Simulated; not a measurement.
A crystal relaxed with r2SCAN has space group Fm-3m (No. 225) and a = 7.681 Å.

```csv
atom,site,x,y,z
K,8c,0.2500,0.7500,0.7500
Xx,4a,0.0000,0.0000,0.0000
```

r2SCAN gives an indirect gap of 2.54 eV, from X to Γ; the least direct gap is 2.68 eV at Γ. With HSE06 the valence top lies at X and the conduction bottom at Γ, 3.01 eV higher; the smallest vertical gap, at Γ, is 3.13 eV. PBE gives an indirect gap of 2.15 eV, from X to Γ; the least direct gap is 2.28 eV at Γ. Meshes: r2SCAN 6×6×6, HSE06 4×4×4, PBE 6×6×6. r2SCAN's ε∞ is 3.1 in all directions.

Problem. Which element is Xx?
A. Se
B. O
C. S
D. Te

Solution. A. Xx is Se: K2Se (Fm-3m) from a database of computed structures. K has 4 Se at 3.33 Å; Se has 8 K at 3.33 Å.

Calculated for a static, non-magnetic cell.

Spin-orbit coupling is left out.

The meshes of the hybrids are coarse, so their gaps aren't converged to the digits shown.

Timing: 8 timed runs behind this (inputs of 3 atoms) took 1.2 to 67 s of wall time each (median 6.1 s), on 2 threads of AMD EPYC 7R13 (Zen 3), plus one NVIDIA H100 GPU for 2 of the runs. The hosts were shared with other jobs. The program was a development build.
